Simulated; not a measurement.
Input for the program (plane-wave DFT, PAW):

```yaml
crystal:
  lattice:
    - [4.6964749088, 0.0, 0.0]
    - [0.0, 4.6964749088, 0.0]
    - [0.0, 0.0, 8.4585266067]
  atoms:
    - { symbol: Ba, position: [0.5, 0.0, 0.1663015954] }
    - { symbol: Ba, position: [0.0, 0.5, 0.8336984046] }
    - { symbol: I, position: [0.5, 0.0, 0.6550304577] }
    - { symbol: I, position: [0.0, 0.5, 0.3449695423] }
    - { symbol: F, position: [0.0, 0.0, 0.0] }
    - { symbol: F, position: [0.5, 0.5, 0.0] }
basis:
  ecutwfc: 420
kpoints:
  mp_grid: { grid: [6, 6, 4] }
hamiltonian:
  xc: pbe
scf:
  occupations: { method: gaussian, width: 0.02 }
output:
  forces: true
  stress: true
  eigenvalues: true
relax:
  adjacent_minimum: "off"
  f_tol: 0.01
  max_steps: 30
  cell: { stress_tol: 0.1, fix: [volume] }
```

Run as
```bash
dft run input.yaml --threads 1 --pin off --max-ram 2560MiB --backend cpu --events-out ev --progress --plain --runs-dir out
```

Computed with DFT PBE, scalar-relativistic, plane waves, PAW.

Part of what the program printed, abridged:

```
Pseudopotentials: kind: paw
Pseudopotential: Ba, paw, valence charge 10, recommended cutoff 420 eV (normal)
Pseudopotential: I, paw, valence charge 17, recommended cutoff 420 eV (normal)
Pseudopotential: F, paw, valence charge 7, recommended cutoff 420 eV (normal)
Functional definition: PBE
Crystal: 6 atoms, lattice volume = 186.569 Å³
Basis set: ecut = 420 eV, 3653 PW (Γ), exchange–correlation on 64×64×120 points (8 copies of the dense FFT grid, shifted against one another)
Bands: 41, of which v1, the nominal top of the filled ones, is band 34 counted from 1 (33 counted from 0)
Symmetry: 16 space group operations
Space group: P4/nmm (ITA 129), of the structure as read, at distance tolerance 5.7e-5 Å
k-points: 30 of 144
Initial density: superposition of atomic densities (neutral atoms: chi_scale 0, normalization atom), corrected by the library's trained network
Initial wavefunctions: pseudopotential atomic-orbital guess
Functional: x = pbe(κ = 0.804, μ = 0.21951497), c = pbe(β = 0.06672455)
SCF iter   1: F=—  HF=-28553.451381 eV  |F-HF|=—  |Δ(HF+E_count)|=         —  Δρ=8.77e-4  dr2=1.64e-3  ethr=1.77e-3  ⟨swp⟩=11.2  Hψ=6753  notcnv=0
SCF iter   2: F=—  HF=-28553.454236 eV  |F-HF|=—  |Δ(HF+E_count)|=   2.85e-3  Δρ=8.58e-4  dr2=1.20e-3  ethr=2.42e-6  ⟨swp⟩=3.3  Hψ=3458  notcnv=0  defer=58
SCF iter   3: F=—  HF=-28553.454327 eV  |F-HF|=—  |Δ(HF+E_count)|=   9.13e-5  Δρ=4.35e-4  dr2=3.53e-4  ethr=1.76e-6  ⟨swp⟩=2.0  Hψ=1352  notcnv=0  defer=58
SCF iter   4: F=—  HF=-28553.454795 eV  |F-HF|=—  |Δ(HF+E_count)|=   4.68e-4  Δρ=2.12e-4  dr2=5.96e-5  ethr=5.19e-7  ⟨swp⟩=2.1  Hψ=1893  notcnv=0  defer=58
SCF iter   5: F=—  HF=-28553.455056 eV  |F-HF|=—  |Δ(HF+E_count)|=   2.61e-4  Δρ=1.10e-4  dr2=2.41e-5  ethr=8.77e-8  ⟨swp⟩=2.0  Hψ=1832  notcnv=0  defer=58
SCF iter   6: F=—  HF=-28553.455052 eV  |F-HF|=—  |Δ(HF+E_count)|=   3.95e-6  Δρ=4.28e-5  dr2=4.72e-6  ethr=3.54e-8  ⟨swp⟩=2.0  Hψ=1488  notcnv=0  defer=58
SCF iter   7: F=—  HF=-28553.455051 eV  |F-HF|=—  |Δ(HF+E_count)|=   9.98e-7  Δρ=1.38e-5  dr2=5.58e-7  ethr=6.94e-9  ⟨swp⟩=2.0  Hψ=1532  notcnv=0  defer=58
SCF iter   8: F=—  HF=-28553.455051 eV  |F-HF|=—  |Δ(HF+E_count)|=   1.26e-7  Δρ=5.91e-6  dr2=1.14e-7  ethr=8.20e-10  ⟨swp⟩=2.2  Hψ=1876  notcnv=0  defer=58
SCF iter   9: F=-28553.455051 eV  HF=-28553.455051 eV  |F-HF|=2.82e-8  |Δ(HF+E_count)|=   2.39e-8  Δρ=3.16e-6  dr2=3.18e-8  ethr=1.47e-10  ⟨swp⟩=10.7  Hψ=5853  notcnv=0
SCF 1 converged in 9 iterations: F = -28553.455051 eV  dr2 = 3.18e-8
relax step   1: F+E_penalty+E_count = -28553.45505087 eV  Δ(F+E_penalty+E_count) = +0.000e0 eV  max|allowed force component| = 8.533e-2 eV/Å  Δτ_max = 0.0000 Å  P = -0.932 GPa  Ω = 186.569 Å³  fix = [volume]  reactions: volume -0.932 GPa (9 SCF iters, dr2 threshold 1.00e-7 eV, accepted)
Initial density: handed on by an earlier stage of this run
Initial wavefunctions: those handed on with the density
SCF iter   1: F=—  HF=-28553.465057 eV  |F-HF|=—  |Δ(HF+E_count)|=         —  Δρ=1.93e-3  dr2=2.14e-2  ethr=2.98e-5  ⟨swp⟩=2.8  Hψ=6368  notcnv=0
SCF iter   2: F=—  HF=-28553.460409 eV  |F-HF|=—  |Δ(HF+E_count)|=   4.65e-3  Δρ=8.84e-4  dr2=3.54e-3  ethr=2.98e-5  ⟨swp⟩=4.0  Hψ=2275  notcnv=0
SCF iter   3: F=—  HF=-28553.459586 eV  |F-HF|=—  |Δ(HF+E_count)|=   8.22e-4  Δρ=4.36e-4  dr2=2.87e-4  ethr=5.20e-6  ⟨swp⟩=3.1  Hψ=2228  notcnv=0
SCF iter   4: F=—  HF=-28553.459628 eV  |F-HF|=—  |Δ(HF+E_count)|=   4.12e-5  Δρ=1.72e-4  dr2=4.39e-5  ethr=4.22e-7  ⟨swp⟩=2.0  Hψ=1876  notcnv=0
SCF iter   5: F=—  HF=-28553.459625 eV  |F-HF|=—  |Δ(HF+E_count)|=   2.70e-6  Δρ=3.40e-5  dr2=3.14e-6  ethr=6.45e-8  ⟨swp⟩=2.0  Hψ=1872  notcnv=0
SCF iter   6: F=-28553.459627 eV  HF=-28553.459627 eV  |F-HF|=3.92e-7  |Δ(HF+E_count)|=   1.61e-6  Δρ=1.18e-5  dr2=2.52e-7  ethr=6.69e-10  ⟨swp⟩=8.2  Hψ=6832  notcnv=0
SCF 2 converged in 6 iterations: F = -28553.459627 eV  dr2 = 2.52e-7
relax step   2: F+E_penalty+E_count = -28553.45962697 eV  Δ(F+E_penalty+E_count) = -4.576e-3 eV  max|allowed force component| = 7.318e-2 eV/Å  Δτ_max = 0.0374 Å  P = -0.649 GPa  Ω = 186.569 Å³  energy of the carried Pulay correction = -2.521e-17 eV  fix = [volume]  reactions: volume -0.649 GPa (6 SCF iters, dr2 threshold 4.55e-7 eV, accepted)
Basis set: ecut = 420 eV, 3661 PW (Γ), exchange–correlation on 64×64×120 points (8 copies of the dense FFT grid, shifted against one another)
SCF iter   1: F=—  HF=-28553.464164 eV  |F-HF|=—  |Δ(HF+E_count)|=         —  Δρ=6.55e-4  dr2=1.16e-3  ethr=1.93e-6  ⟨swp⟩=3.1  Hψ=7443  notcnv=0
SCF iter   2: F=—  HF=-28553.463975 eV  |F-HF|=—  |Δ(HF+E_count)|=   1.88e-4  Δρ=3.59e-4  dr2=3.46e-4  ethr=1.70e-6  ⟨swp⟩=1.8  Hψ=1278  notcnv=0
SCF iter   3: F=—  HF=-28553.463921 eV  |F-HF|=—  |Δ(HF+E_count)|=   5.45e-5  Δρ=8.47e-5  dr2=1.05e-5  ethr=5.09e-7  ⟨swp⟩=2.6  Hψ=2084  notcnv=0
SCF iter   4: F=—  HF=-28553.464005 eV  |F-HF|=—  |Δ(HF+E_count)|=   8.43e-5  Δρ=6.66e-5  dr2=5.45e-6  ethr=1.54e-8  ⟨swp⟩=2.0  Hψ=2168  notcnv=0
SCF iter   5: F=-28553.464005 eV  HF=-28553.464005 eV  |F-HF|=1.93e-7  |Δ(HF+E_count)|=   1.52e-7  Δρ=9.28e-6  dr2=1.83e-7  ethr=4.92e-10  ⟨swp⟩=6.4  Hψ=7164  notcnv=0
SCF 3 converged in 5 iterations: F = -28553.464005 eV  dr2 = 1.83e-7
relax step   3: F+E_penalty+E_count = -28553.46400527 eV  Δ(F+E_penalty+E_count) = -4.378e-3 eV  max|allowed force component| = 2.102e-2 eV/Å  Δτ_max = 0.0315 Å  P = -0.483 GPa  Ω = 186.569 Å³  fix = [volume]  reactions: volume -0.483 GPa (5 SCF iters, dr2 threshold 3.35e-7 eV, accepted)
Basis set: ecut = 420 eV, 3669 PW (Γ), exchange–correlation on 64×64×120 points (8 copies of the dense FFT grid, shifted against one another)
SCF iter   1: F=—  HF=-28553.465763 eV  |F-HF|=—  |Δ(HF+E_count)|=         —  Δρ=4.80e-4  dr2=6.00e-4  ethr=9.59e-7  ⟨swp⟩=2.9  Hψ=7704  notcnv=0
SCF iter   2: F=—  HF=-28553.465670 eV  |F-HF|=—  |Δ(HF+E_count)|=   9.30e-5  Δρ=2.69e-4  dr2=1.94e-4  ethr=8.82e-7  ⟨swp⟩=1.7  Hψ=1267  notcnv=0
SCF iter   3: F=—  HF=-28553.465650 eV  |F-HF|=—  |Δ(HF+E_count)|=   2.07e-5  Δρ=5.44e-5  dr2=6.60e-6  ethr=2.86e-7  ⟨swp⟩=2.2  Hψ=1916  notcnv=0
SCF iter   4: F=—  HF=-28553.465724 eV  |F-HF|=—  |Δ(HF+E_count)|=   7.48e-5  Δρ=5.52e-5  dr2=4.46e-6  ethr=9.70e-9  ⟨swp⟩=2.0  Hψ=2053  notcnv=0
SCF iter   5: F=—  HF=-28553.465724 eV  |F-HF|=—  |Δ(HF+E_count)|=   8.40e-7  Δρ=1.33e-5  dr2=6.30e-7  ethr=6.56e-9  ⟨swp⟩=2.0  Hψ=1726  notcnv=0
SCF iter   6: F=-28553.465723 eV  HF=-28553.465723 eV  |F-HF|=1.91e-8  |Δ(HF+E_count)|=   7.35e-8  Δρ=5.16e-6  dr2=5.06e-8  ethr=1.47e-10  ⟨swp⟩=6.1  Hψ=7190  notcnv=0
SCF 4 converged in 6 iterations: F = -28553.465723 eV  dr2 = 5.06e-8
relax step   4: F+E_penalty+E_count = -28553.46572346 eV  Δ(F+E_penalty+E_count) = -1.718e-3 eV  max|allowed force component| = 2.222e-2 eV/Å  Δτ_max = 0.0144 Å  P = -0.352 GPa  Ω = 186.569 Å³  energy of the carried Pulay correction = -7.563e-17 eV  fix = [volume]  reactions: volume -0.352 GPa (6 SCF iters, dr2 threshold 1.00e-7 eV, accepted)
Basis set: ecut = 420 eV, 3645 PW (Γ), exchange–correlation on 64×64×120 points (8 copies of the dense FFT grid, shifted against one another)
SCF iter   1: F=—  HF=-28553.466866 eV  |F-HF|=—  |Δ(HF+E_count)|=         —  Δρ=2.98e-4  dr2=2.01e-4  ethr=2.68e-7  ⟨swp⟩=3.1  Hψ=7645  notcnv=0
SCF iter   2: F=—  HF=-28553.466840 eV  |F-HF|=—  |Δ(HF+E_count)|=   2.58e-5  Δρ=1.70e-4  dr2=7.36e-5  ethr=2.68e-7  ⟨swp⟩=1.0  Hψ=1264  notcnv=0
SCF iter   3: F=—  HF=-28553.466905 eV  |F-HF|=—  |Δ(HF+E_count)|=   6.54e-5  Δρ=5.49e-5  dr2=4.32e-6  ethr=1.08e-7  ⟨swp⟩=2.3  Hψ=1894  notcnv=0
SCF iter   4: F=—  HF=-28553.466903 eV  |F-HF|=—  |Δ(HF+E_count)|=   2.09e-6  Δρ=3.41e-5  dr2=1.53e-6  ethr=6.35e-9  ⟨swp⟩=2.0  Hψ=1924  notcnv=0
SCF iter   5: F=—  HF=-28553.466903 eV  |F-HF|=—  |Δ(HF+E_count)|=   6.51e-8  Δρ=9.56e-6  dr2=1.88e-7  ethr=2.25e-9  ⟨swp⟩=2.0  Hψ=1795  notcnv=0
SCF iter   6: F=-28553.466903 eV  HF=-28553.466903 eV  |F-HF|=1.12e-8  |Δ(HF+E_count)|=   7.33e-8  Δρ=2.14e-6  dr2=1.61e-8  ethr=7.49e-11  ⟨swp⟩=7.5  Hψ=6400  notcnv=0
SCF 5 converged in 6 iterations: F = -28553.466903 eV  dr2 = 1.61e-8
relax step   5: F+E_penalty+E_count = -28553.46690335 eV  Δ(F+E_penalty+E_count) = -1.180e-3 eV  max|allowed force component| = 7.525e-3 eV/Å  Δτ_max = 0.0051 Å  P = -0.318 GPa  Ω = 186.569 Å³  fix = [volume]  reactions: volume -0.318 GPa (6 SCF iters, dr2 threshold 5.09e-8 eV, accepted)
Basis set: ecut = 420 eV, 3637 PW (Γ), exchange–correlation on 64×64×120 points (8 copies of the dense FFT grid, shifted against one another)
SCF iter   1: F=—  HF=-28553.467513 eV  |F-HF|=—  |Δ(HF+E_count)|=         —  Δρ=4.57e-4  dr2=4.95e-4  ethr=8.50e-7  ⟨swp⟩=3.1  Hψ=7811  notcnv=0
SCF iter   2: F=—  HF=-28553.467437 eV  |F-HF|=—  |Δ(HF+E_count)|=   7.63e-5  Δρ=2.60e-4  dr2=1.80e-4  ethr=7.29e-7  ⟨swp⟩=1.0  Hψ=1230  notcnv=0
SCF iter   3: F=—  HF=-28553.467418 eV  |F-HF|=—  |Δ(HF+E_count)|=   1.91e-5  Δρ=8.56e-5  dr2=1.00e-5  ethr=2.65e-7  ⟨swp⟩=2.2  Hψ=1979  notcnv=0
SCF iter   4: F=—  HF=-28553.467493 eV  |F-HF|=—  |Δ(HF+E_count)|=   7.47e-5  Δρ=4.85e-5  dr2=3.23e-6  ethr=1.47e-8  ⟨swp⟩=2.0  Hψ=1957  notcnv=0
SCF iter   5: F=—  HF=-28553.467492 eV  |F-HF|=—  |Δ(HF+E_count)|=   6.47e-8  Δρ=8.39e-6  dr2=2.51e-7  ethr=4.75e-9  ⟨swp⟩=2.0  Hψ=2010  notcnv=0
SCF iter   6: F=—  HF=-28553.467493 eV  |F-HF|=—  |Δ(HF+E_count)|=   6.61e-8  Δρ=2.35e-6  dr2=1.74e-8  ethr=3.69e-10  ⟨swp⟩=2.0  Hψ=2097  notcnv=0
SCF iter   7: F=—  HF=-28553.467493 eV  |F-HF|=—  |Δ(HF+E_count)|=   2.46e-8  Δρ=5.69e-7  dr2=6.82e-10  ethr=2.55e-11  ⟨swp⟩=2.0  Hψ=1985  notcnv=0
SCF iter   8: F=-28553.467493 eV  HF=-28553.467493 eV  |F-HF|=4.37e-11  |Δ(HF+E_count)|=  9.20e-10  Δρ=2.57e-7  dr2=1.28e-10  ethr=1.00e-12  ⟨swp⟩=7.8  Hψ=6509  notcnv=0
SCF 6 converged in 8 iterations: F = -28553.467493 eV  dr2 = 1.28e-10
relax step   6: F+E_penalty+E_count = -28553.46749258 eV  Δ(F+E_penalty+E_count) = -5.892e-4 eV  max|allowed force component| = 2.143e-3 eV/Å  Δτ_max = 0.0011 Å  P = -0.248 GPa  Ω = 186.569 Å³  energy of the carried Pulay correction = +1.513e-16 eV  fix = [volume]  reactions: volume -0.248 GPa (8 SCF iters, accepted)
Initial wavefunctions: pseudopotential atomic-orbital guess (no wavefunctions were taken with the density)
SCF iter   1: F=—  HF=-28553.463076 eV  |F-HF|=—  |Δ(HF+E_count)|=         —  Δρ=3.68e-4  dr2=1.00e-5  ethr=2.28e-6  ⟨swp⟩=3.1  Hψ=9658  notcnv=0
SCF iter   2: F=—  HF=-28553.467663 eV  |F-HF|=—  |Δ(HF+E_count)|=   4.59e-3  Δρ=1.86e-4  dr2=2.69e-6  ethr=1.47e-8  ⟨swp⟩=2.0  Hψ=2279  notcnv=0
SCF iter   3: F=—  HF=-28553.469117 eV  |F-HF|=—  |Δ(HF+E_count)|=   1.45e-3  Δρ=4.81e-5  dr2=6.87e-7  ethr=3.96e-9  ⟨swp⟩=2.0  Hψ=1901  notcnv=0
SCF iter   4: F=—  HF=-28553.469194 eV  |F-HF|=—  |Δ(HF+E_count)|=   7.62e-5  Δρ=3.99e-6  dr2=8.66e-9  ethr=1.01e-9  ⟨swp⟩=2.0  Hψ=1946  notcnv=0
SCF iter   5: F=—  HF=-28553.469194 eV  |F-HF|=—  |Δ(HF+E_count)|=   4.32e-7  Δρ=1.10e-6  dr2=2.10e-9  ethr=1.27e-11  ⟨swp⟩=2.0  Hψ=2250  notcnv=0
SCF iter   6: F=—  HF=-28553.469194 eV  |F-HF|=—  |Δ(HF+E_count)|=   6.45e-9  Δρ=3.39e-7  dr2=3.34e-10  ethr=3.09e-12  ⟨swp⟩=2.0  Hψ=1830  notcnv=0
SCF iter   7: F=-28553.469194 eV  HF=-28553.469194 eV  |F-HF|=1.82e-11  |Δ(HF+E_count)|=  3.53e-10  Δρ=8.73e-8  dr2=1.69e-11  ethr=1.00e-12  ⟨swp⟩=6.5  Hψ=5285  notcnv=0
SCF 7 converged in 7 iterations: F = -28553.469194 eV  dr2 = 1.69e-11
SCF converged after 7 iterations
Free energy (F): -28553.469194 eV
Harris-Foulkes:  -28553.469194 eV  (|F-HF|=1.82e-11)
Internal energy: -28553.469194 eV  (E = F + TS)
E sigma→0 (E₀):  -28553.469194 eV
Fermi energy:    7.402252 eV
--- Per-component energies (eV) ---
  E_band       = -910.888300
  E_kinetic    = 1127.612119
  E_local      = -5991.982670  (includes V_loc(G=0)·N_el)
  E_nonlocal   = 79.556218
  E_hartree    = 2824.240559
  E_xc         = -754.198606
  E_vxc        = -735.854355  (∫ρ·V_xc dr)
  E_paw        = -20486.035172  (= ΣΔE_a)
  E_vpaw       = -1038.705103  (= ΣTr[D̂ρ^β])
  E_aug_tail   = 0.004116  (compensation charges beyond the density's cutoff)
  E_ewald      = -5352.665758
  E_smearing   =  0.000000  (= −TS)
--- Forces (eV/Å), atoms counted from 1 ---
  atom   1  Ba     0.00000000     0.00000000    -0.00239383
  atom   2  Ba     0.00000000     0.00000000     0.00239383
  atom   3  I      0.00000000     0.00000000     0.00002761
  atom   4  I      0.00000000     0.00000000    -0.00002761
  atom   5  F      0.00000000     0.00000000     0.00000000
  atom   6  F      0.00000000     0.00000000     0.00000000
--- Stress (GPa, compression-positive) ---
       -0.266568       0.000000       0.000000
        0.000000      -0.266568       0.000000
        0.000000       0.000000      -0.169382
  P = ⅓ Tr σ = -0.2342 GPa (-2.342 kbar)
--- Band table (eV; the first three rows and the last of 30) ---
  k-point 0: bands = ["-37.5957", "-37.5955", "-37.5929", "-37.5928", "-37.5838", "-37.5838", "-37.5836", "-37.5836", "-37.5804", "-37.5803", "-20.6913", "-20.5647", "-16.3838", "-16.3743", "-5.9960", "-5.9187", "-5.9118", "-5.9118", "-5.6821", "-5.6821", "-5.1586", "-4.9752", "1.7048", "1.7941", "1.8121", "1.8121", "2.2497", "2.2497", "4.0127", "4.7947", "4.7947", "5.2534", "5.3390", "5.3390", "9.4654", "9.8316", "9.9206", "10.4910", "10.8852", "11.6858", "11.8290"]
  k-point 1: bands = ["-37.5957", "-37.5955", "-37.5929", "-37.5928", "-37.5838", "-37.5838", "-37.5836", "-37.5836", "-37.5804", "-37.5803", "-20.6912", "-20.5648", "-16.3838", "-16.3743", "-6.0361", "-5.9114", "-5.9114", "-5.8819", "-5.6826", "-5.6826", "-5.1312", "-4.9961", "1.6812", "1.7938", "1.8130", "1.8130", "2.2472", "2.2472", "4.1071", "4.8125", "4.8125", "5.0854", "5.3224", "5.3224", "9.5542", "10.1545", "10.2962", "10.3324", "10.8998", "11.6551", "11.7643"]
  k-point 2: bands = ["-37.5957", "-37.5955", "-37.5929", "-37.5928", "-37.5838", "-37.5838", "-37.5836", "-37.5836", "-37.5804", "-37.5803", "-20.6912", "-20.5648", "-16.3838", "-16.3743", "-6.0621", "-5.9109", "-5.9109", "-5.8594", "-5.6831", "-5.6831", "-5.0865", "-5.0342", "1.6583", "1.7939", "1.8140", "1.8140", "2.2448", "2.2448", "4.2377", "4.8315", "4.8315", "4.8870", "5.3046", "5.3046", "9.6914", "10.1312", "10.7353", "10.9155", "10.9220", "11.3476", "11.5076"]
  k-point 29: bands = ["-37.5957", "-37.5957", "-37.5926", "-37.5926", "-37.5839", "-37.5839", "-37.5835", "-37.5835", "-37.5802", "-37.5802", "-20.5681", "-20.5681", "-16.4905", "-16.4905", "-5.9146", "-5.9146", "-5.8729", "-5.8729", "-5.6791", "-5.6791", "-5.1656", "-5.1656", "1.7068", "1.7068", "2.1677", "2.1677", "2.2986", "2.2986", "3.8404", "3.8404", "4.6140", "4.6140", "4.7076", "4.7076", "11.2260", "11.2260", "11.4225", "11.4225", "11.4696", "11.4696", "12.3464"]
--- Relaxed structure (6 steps of the walk, 6 accepted, 1 SCFs on fresh bases) ---
  F+E_penalty+E_count = -28553.46919410 eV   max|allowed force component| = 2.394e-3 eV/Å   (the final SCF, on the basis selected at the relaxed cell)
  cell:  # Å, volume = 186.5687 Å³
    - [4.62803987, 0.0, 0.0]
    - [0.0, 4.62803987, 0.0]
    - [0.0, 0.0, 8.71052936]
  atoms:
    - { symbol: Ba, position: [0.5, 0.0, 0.16153114] }
    - { symbol: Ba, position: [0.0, 0.5, 0.83846885] }
    - { symbol: I, position: [0.5, 0.0, 0.66182265] }
    - { symbol: I, position: [0.0, 0.5, 0.33817734] }
    - { symbol: F, position: [0.0, 0.0, 0.0] }
    - { symbol: F, position: [0.5, 0.5, 0.0] }
```

The relaxation met its thresholds.

The PBE fixed-volume relaxation behind this (6 atoms in its input) took 2.2 min of wall time on one thread (processor not recorded). The program was a development build.
